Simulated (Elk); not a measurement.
Here is an Elk 11.2.3 (patched build) calculation.

elk.in

```
tasks
  0
  43
  33
  53

xctype
  3

rgkmax
  8.0

gmaxvr
  14.0

lmaxapw
  9

lmaxo
  8

nrmtscf
  1.5

nempty
  8

epspot
  1e-06

epsengy
  1e-05

maxscl
  120

stype
  3

swidth
  0.001837466

plot3d
  0 0 0
  1 0 0
  0 1 0
  0 0 1
  11 11 89

tshift
  .false.

sppath
  './'

avec
  5.65228740541 0.00000000000 0.00000000000
  -2.82614370271 4.89502448258 0.00000000000
  0.00000000000 0.00000000000 46.80618523315

atoms
  1
  'Nb.in'
  5
  0.6666666667 0.3333333333 0.3028007060   0.000 0.000 0.000
  0.3333333333 0.6666666667 0.4014003530   0.000 0.000 0.000
  0.0000000000 0.0000000000 0.5000000000   0.000 0.000 0.000
  0.6666666667 0.3333333333 0.5985996470   0.000 0.000 0.000
  0.3333333333 0.6666666667 0.6971992940   0.000 0.000 0.000

ngridk
  7 7 1
```

The input Nb.in:

```
 'Nb'                                       : spsymb
 'niobium'                                  : spname
  -41.0000                                  : spzn
   169357.9704                              : spmass
  0.312348E-06    2.6000    48.5558    600    : rminsp, rmt, rmaxsp, nrmt
  15                                        : nstsp
   1   0   1   2.00000  T                   : nsp, lsp, ksp, occsp, spcore
   2   0   1   2.00000  T
   2   1   1   2.00000  T
   2   1   2   4.00000  T
   3   0   1   2.00000  T
   3   1   1   2.00000  T
   3   1   2   4.00000  T
   3   2   2   4.00000  T
   3   2   3   6.00000  T
   4   0   1   2.00000  F
   4   1   1   2.00000  F
   4   1   2   4.00000  F
   4   2   2   3.00000  F
   4   2   3   1.00000  F
   5   0   1   1.00000  F
   1                                        : apword
    0.1500   0  F                           : apwe0, apwdm, apwve
   0                                        : nlx
   6                                        : nlorb
   0   2                                    : lorbl, lorbord
    0.1500   0  F                           : lorbe0, lorbdm, lorbve
    0.1500   1  F
   1   2                                    : lorbl, lorbord
    0.1500   0  F                           : lorbe0, lorbdm, lorbve
    0.1500   1  F
   2   2                                    : lorbl, lorbord
    0.1500   0  F                           : lorbe0, lorbdm, lorbve
    0.1500   1  F
   0   2                                    : lorbl, lorbord
    0.1500   0  F                           : lorbe0, lorbdm, lorbve
   -2.1446   0  T
   1   2                                    : lorbl, lorbord
    0.1500   0  F                           : lorbe0, lorbdm, lorbve
   -1.2440   0  T
   2   2                                    : lorbl, lorbord
    0.1500   0  F                           : lorbe0, lorbdm, lorbve
   -0.1141   0  T
```

Potentials or basis: APW+lo.

Launch:

```bash
$ OMP_NUM_THREADS=8 elk
```

(1) Estimate the work function.

(2) What does it give for the density of states at the Fermi level?

Answers

(1) 4.71 eV.

(2) 11.64 states/eV per cell.

Caveat: levels beside a vacuum are less certain in this program.

Cost: the Elk run behind this (5 atoms in its input) took 35 s (wall time) on 8 threads of Arm Neoverse V2. The host was shared with other jobs, which can slow a run.
